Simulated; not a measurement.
AgSnSe2, space group R-3m, an SCF with error handling

With the program through its Python package.

The script reads `POSCAR`:
```text
AgSnSe2
1.0
   2.02315927    1.16807155    6.50992326
  -2.02315927    1.16807155    6.50992326
   0.00000000   -2.33614309    6.50992326
Ag Sn Se
1 1 2
Direct
   0.00000000    0.00000000    0.00000000
   0.50000000    0.50000000    0.50000000
   0.74771884    0.74771884    0.74771884
   0.25228116    0.25228116    0.25228116
```

The cells in order, each with its output:

```python
from dataclasses import dataclass

import dft as az
from ase.io import read
```

```python
@dataclass(frozen=True)
class Settings:
    occupations: str = "fermi_dirac"
    sigma: float = 0.3
    ecut: int = 530
    scf_tol: float = 1e-09
    functional: str = "PBE"
    mesh: tuple[int, ...] = (5, 5, 5)
```

```python
cfg = Settings()
```

```python
atoms = read("POSCAR", format="vasp")
agsnse2 = az.Crystal.from_ase(atoms)
```

```python
job = agsnse2.calculation()
job = job.accuracy("low").occupations(cfg.occupations, width=cfg.sigma)
job = job.basis(cfg.ecut, density_ratio=8)
job = job.scf(tolerance=cfg.scf_tol)
job = job.functional(cfg.functional).kpoints(*cfg.mesh, center="gamma")
```

```python
token = az.CancelToken()
```

```python
def watch(event):
    if event["event"] == "scf_iter":
        row = event["data"]
        print(f"iteration {row['iter']:2d}  Harris-Foulkes {row['harris_foulkes_ev']:.5f} eV  residual {row['dr2_ev']:.2e} eV")
        if row["dr2_ev"] < 1e-3:
            token.cancel()
```

```python
try:
    job.session().plan().execute(on_event=watch, cancel=token)
    print("finished before the stop was seen")
except az.CancelledError:
    print("stopped by the token")
```

    iteration  1  Harris-Foulkes -24554.22754 eV  residual 6.08e-03 eV
    iteration  2  Harris-Foulkes -24554.22717 eV  residual 4.24e-03 eV
    iteration  3  Harris-Foulkes -24554.22612 eV  residual 8.48e-05 eV
    stopped by the token

Reading the output:
- The settings weren't tested for convergence.
- The structure comes from a database of computed cells and needn't be a stable or known phase.
- The whole script took 2.1 s on 1 thread of Intel(R) Xeon(R) 6975P-C (Granite Rapids) (shared host), peak memory 0.63 GiB.

(Lines on the test bed's own set-up are left out of the output.)
